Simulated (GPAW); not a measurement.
Runs of GPAW 26.7.0 on Te2Mo. It takes space group P6_3/mmc (No. 194, hexagonal). The conventional cell has a = 3.518 Å, b = 3.518 Å, c = 13.974 Å, α = 90.00°, β = 90.00°, γ = 120.00°. Te (site symmetry 3m) has 3 Mo at 2.72 Å as nearest neighbours. Around Mo (site symmetry -6m2) lie 6 Te at 2.72 Å. 

```csv
task,level,potentials or basis,spin,cell,optimizer,fmax,max steps,target pressure,data set,gap on the mesh (eV),pressure (GPa),V0 of scaled cells (Å³/atom),B0 (GPa),largest force (eV/Å)
relaxation of cell and atoms,revPBE+D3,"the program's PAW data sets (release 1.2.1) made for this functional, pw",off,relaxed to 1 GPa,BFGS,0.05 eV/Å,40,1 GPa,-,0.71,1.1,-,-,0.05
equation of state,PBE,"GPAW PAW data sets (gpaw-data 1.2.1), other valence, pw",off,as given,-,-,-,-,"Mo 6, Te 16",-,-,25.62,(a),-
band structure,TPSS,"GPAW PAW data sets (gpaw-data 1.2.1), pw","SOC, no magnetisation",as given,-,-,-,-,-,0.66,0.8,-,-,0.13
relaxation of cell and atoms,PBEsol+D3,"PAW data sets generated in the run's folder for this functional, pw",off,relaxed to 1 GPa,FIRE,0.02 eV/Å,40,1 GPa,-,(b),0.9,-,-,-
equation of state,LDA,"JTH PAW 2.0, LDA, pw",off,as given,-,-,-,-,"Mo jth, Te jth",-,-,24.47,111,-
```

Alike in all rows: k mesh 5 × 5 × 2; cutoff (eV) 600; smearing fermi-dirac 0.05 eV; the mesh is coarse, so values aren't converged.

**Question.** Fill in the values left out.

**Answer.** (a) 97; (b) 0.43.

Caveats: some runs use coarse meshes; the real-space grid changes only in steps as the cell moves (some runs); spin-orbit coupling is left out, which moves the levels of the heavy elements (some runs); an odd mesh through Γ misses points on the zone boundary, where band edges often lie (some runs); the cell was scaled at fixed shape and fractional positions, which overstates the stiffness of a crystal with free parameters, most of all of layers and chains (some runs); this functional lacks dispersion, which binds the layers, so the pressure and a relaxed spacing across them are unreliable (some runs); spin-orbit coupling was added after a scalar SCF, so levels and gaps hold it while energy, forces, pressure and moments don't (some runs); this program's spin-orbit splittings come out too wide for heavy elements (some runs).

A k mesh can miss the band edges, and rows without SOC leave out spin-orbit coupling on Mo, Te.

Wall time of the runs with 6 atoms in the input: revPBE+D3 cell relaxation, 2.6 min; LDA equation of state, 5.6 min; PBE equation of state, 12 min; TPSS band structure, 15 min; PBEsol+D3 cell relaxation, 21 min. They ran on one thread of Arm Neoverse V1. Each time covers all that its run computed. The hosts were shared with other jobs, which can slow a run.
